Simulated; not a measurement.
From three elastic constants to directional properties of ZnPt3

Method: DFT PBEsol, scalar-relativistic, plane waves, PAW. Settings: 420 eV plane-wave cutoff, Γ-centred 12×12×12 mesh, Fermi-Dirac smearing of 0.15 eV. No spin polarisation.

Equilibrium structure at this level:
```xyz
4
Lattice="3.8773 0.0000 0.0000 0.0000 3.8773 0.0000 0.0000 0.0000 3.8773" Properties=species:S:1:pos:R:3 pbc="T T T"
Zn    0.0000    0.0000    0.0000
Pt    0.0000    1.9386    1.9386
Pt    1.9386    0.0000    1.9386
Pt    1.9386    1.9386    0.0000
```

In a metal, frequencies and elastic constants depend on the k mesh and the smearing, soft modes and shear constants most. Spin–orbit coupling is left out, which can shift energies with elements as heavy as these.

With ions relaxed, on the cubic axes: C11 = 312.7, C12 = 208.4, C44 = 110.2 GPa. The density is 18.536 g/cm³.

Question: Is the crystal stable against strain, and how anisotropic is it?

Answer: Born's conditions hold: C11 + 2C12 = 729.5, C11 − C12 = 104.3 and C44 = 110.2 GPa are all positive. B = (C11 + 2C12)/3 = 243.2 GPa. The two shear moduli are C44 and C′ = (C11 − C12)/2 = 52.1 GPa, so Zener's ratio is A = C44/C′ = 2.11: the tetragonal shear C′ is the soft one, as in many fcc and bcc metals and zincblende crystals. The Cauchy pressure C12 − C44 is 98.2 GPa; it would vanish for pair forces between atoms on inversion centres at zero pressure, and a positive value is usual with metallic or many-body binding, and where atoms off inversion centres relax under shear, which lowers C44.

Question: Give the sound speeds along the three symmetry directions.

Answer: The Christoffel equation gives ρv² for each branch:
| direction | branch | ρv² | GPa | v (m/s) |
| --- | --- | --- | --- | --- |
| [100] | L | C11 | 312.7 | 4107 |
| [100] | T (×2) | C44 | 110.2 | 2439 |
| [110] | L | (C11 + C12 + 2C44)/2 | 370.8 | 4473 |
| [110] | T, u ∥ [001] | C44 | 110.2 | 2439 |
| [110] | T, u ∥ [1-10] | (C11 − C12)/2 | 52.1 | 1677 |
| [111] | L | (C11 + 2C12 + 4C44)/3 | 390.2 | 4588 |
| [111] | T (×2) | (C11 − C12 + C44)/3 | 71.5 | 1964 |

Question: How does Young's modulus depend on direction?

Answer: Inverting gives S11 = 6.851, S12 = -2.740, S44 = 9.071 TPa⁻¹. Along a unit vector (l, m, n), 1/E = S11 − 2(S11 − S12 − S44/2)(l²m² + m²n² + n²l²), where the last bracket is 0, 1/4 and 1/3 for [100], [110] and [111]: E = 146, 231 and 287 GPa. With A > 1 the body diagonal is stiffest. For a film on (001), the biaxial modulus is C11 + C12 − 2C12²/C11 = 243 GPa and the normal strain is −2C12/C11 = -1.33 times the in-plane one.

Cost: 2 runs of about 19 core-minutes in all, on Arm Neoverse N1 (shared hosts).